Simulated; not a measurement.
SnF4:

```
Sn F
1.0
    -2.02500    2.02500    3.96500
     2.02500   -2.02500    3.96500
     2.02500    2.02500   -3.96500
Sn F
1 4
Direct
  0.00000 0.00000 0.00000
  0.00000 0.50000 0.50000
  0.50000 0.00000 0.50000
  0.76300 0.76300 0.00000
  0.23700 0.23700 0.00000
```

- Program: an electronic-structure code
- Task: relaxation of cell and atoms
- Functional: PBE
- Dispersion: D3(BJ)-ATM
- Potentials or basis: built-in PAW
- Cutoff: 420 eV (not typed: the program's choice for these potentials)
- k mesh: 9 × 9 × 9
- Occupations: fermi-dirac, width 0.05 eV
- Spin: no spin polarisation

At the start: volume 13.01 Å³/atom.

**Question.** Where does the relaxation end?

**Answer.** It ends after 10 steps and the volume is 14.01 Å³/atom (+7.7 %); space group I4/mmm (No. 139, to 0.05 Å).

Step by step:
```csv
step,energy change (eV),largest force (eV/Å),volume (Å³)
1,0.0000,0.6556,65.04
2,-0.0532,0.0887,68.59
3,-0.0553,0.0015,68.58
4,-0.0551,0.0004,68.62
5,-0.0798,0.0045,68.62
6,-0.0777,0.0050,69.44
7,-0.0762,0.0012,69.78
8,-0.0824,0.0004,69.78
9,-0.0814,0.0044,70.04
10,-0.0826,0.0048,70.04
```

Final structure:
```
CELL_PARAMETERS angstrom
-2.07008 2.07008 4.08612
2.07008 -2.07008 4.08612
2.07008 2.07008 -4.08612
ATOMIC_POSITIONS crystal
Sn 0.00000 0.00000 0.00000
F 0.00000 0.50000 0.50000
F 0.50000 0.00000 0.50000
F 0.76729 0.76729 0.00000
F 0.23271 0.23271 0.00000
```

Caveat: the plane-wave basis is chosen anew once the cell has moved, so the energies of steps on either side of that aren't comparable; the pressure holds a Pulay correction of +0.8 GPa for the finite cutoff.

The run behind this (5 atoms in its input) took 38 s (wall time) on 2 threads of Arm Neoverse V2, with a peak memory of 0.42 GiB. The command was `dft run input.yaml --threads 2 --pin off --max-ram 5632MiB --backend cpu --events-out ev --progress --plain --runs-dir out`. The host was shared with other jobs. The program was a development build.
